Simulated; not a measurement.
Method: DFT PBE, scalar-relativistic, plane waves, PAW. All cells share a 420 eV cutoff and Γ-centred k meshes spaced at most about 0.3 Å⁻¹ (about 0.25 or finer for metals, 2π included). Spin is collinear in cells that carry moments; the others ran without spin or lost their moments.

Temperature and zero-point effects are left out.

Two forms of Fe2As were relaxed alike.

A. (parallel moments up to 1.7 μB)

Space group P4/nmm:1 (No. 129). a = 3.671 Å, b = 3.671 Å, c = 5.777 Å, α = 90.00°, β = 90.00°, γ = 90.00°
```json
{"atom": "Fe", "site": "2a", "symmetry": "-4m2", "x": "0.0000", "y": "0.0000", "z": "0.0000"}
{"atom": "Fe", "site": "2c", "symmetry": "4mm", "x": "0.0000", "y": "0.5000", "z": "0.3145"}
{"atom": "As", "site": "2c", "symmetry": "4mm", "x": "0.0000", "y": "0.5000", "z": "0.7346"}
```

B. (no moments)

Space group P4/nmm:1 (No. 129). a = 3.578 Å, b = 3.578 Å, c = 5.727 Å, α = 90.00°, β = 90.00°, γ = 90.00°
| atom | site | symmetry | x | y | z |
| --- | --- | --- | --- | --- | --- |
| Fe | 2a | -4m2 | 0.0000 | 0.0000 | 0.0000 |
| Fe | 2c | 4mm | 0.5000 | 0.0000 | 0.6706 |
| As | 2c | 4mm | 0.5000 | 0.0000 | 0.2695 |

Problem. Which magnetic state is lower, and by how much?

Solution. A is lower, by 135 meV/atom. The two are one arrangement of atoms in two magnetic states, so this is the energy between those states, with the strain that each brings. A has the Cu2Sb type, space group P4/nmm (No. 129), 13.0 Å³/atom and no gap on its mesh; B has the Cu2Sb type, space group P4/nmm (No. 129), 12.2 Å³/atom and no gap. The lower one is the more open, so pressure narrows the difference. In A, Fe on a site of symmetry -4m2 has 4 As at 2.39 Å and 8 Fe at 2.58–2.60 Å; Fe on a site of symmetry 4mm has 1 As at 2.43 Å, 4 Fe at 2.58 Å and 4 As at 2.61 Å; As is surrounded by 5 Fe at 2.39–2.43 Å and 4 Fe at 2.61 Å. In B, Fe on a site of symmetry -4m2 has 4 As at 2.36 Å and 8 Fe at 2.53–2.60 Å; around Fe on a site of symmetry 4mm lie 1 As at 2.30 Å, 4 As at 2.55 Å and 4 Fe at 2.60 Å; As is surrounded by 5 Fe at 2.30–2.36 Å and 4 Fe at 2.55 Å. Origin: A, reached from a cell as deposited in COD, among other starts; B, invented.

The magnetic state reached may not be the lowest.
